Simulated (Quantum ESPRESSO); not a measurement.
# AlAs under changes of volume

One of the cells (18.577 Å³/atom); the others are scaled copies at fixed shape and fractional positions:

```xyz
2
Lattice="0.0000 2.6485 2.6485 2.6485 0.0000 2.6485 2.6485 2.6485 0.0000" Properties=species:S:1:pos:R:3 pbc="T T T"
As    0.0000    0.0000    0.0000
Al    2.6485    2.6485    2.6485
```

Measurements of this composition are mostly on another form, of space group No. 216.

```yaml
Program: Quantum ESPRESSO 7.5
Functional: LDA
Potentials_or_basis: GBRV 1.5 LDA
Cutoff: 612 eV
Density_cutoff: 4898 eV
k_mesh: 9 × 9 × 9
Occupations: fermi-dirac, width 0.05 eV
Spin: no spin polarisation
```

```tsv
volume (Å³/atom)	energy over the lowest point (meV/atom)	pressure (GPa)
17.462	?	?
17.834	0.00	-0.5
18.206	3.35	-2.2
18.577	10.57	-3.8
18.949	21.19	-5.2
19.320	34.83	-6.4
19.692	51.14	-7.5
```

What does the run at 17.462 Å³/atom give?

Energy over the lowest point 1.00 meV/atom; pressure 1.5 GPa.

Worked out: A Birch-Murnaghan fit of order 3 (a polynomial in V^(-2/3)) to the other rows has its minimum at 17.73 Å³/atom, just outside them, with B0 = V·E''(V) = 93 GPa and B' = 4.9. It gives 1.03 meV/atom at 17.462 Å³/atom, against the run's 1.00, and -dE/dV = 1.5 GPa, against 1.5.

Energies are extrapolated to zero smearing.

Timing: 7 timed runs behind this (LDA single point; inputs of 2 atoms) took 3.9 to 5.7 s of wall time each (median 4.3 s), on 2 MPI ranks of Intel Xeon 6975P-C (Granite Rapids). Launch command: `OMP_NUM_THREADS=1 mpirun -n 2 pw.x -nk 2 -in pw.in > pw.out`. The hosts were shared with other jobs, which can slow a run.
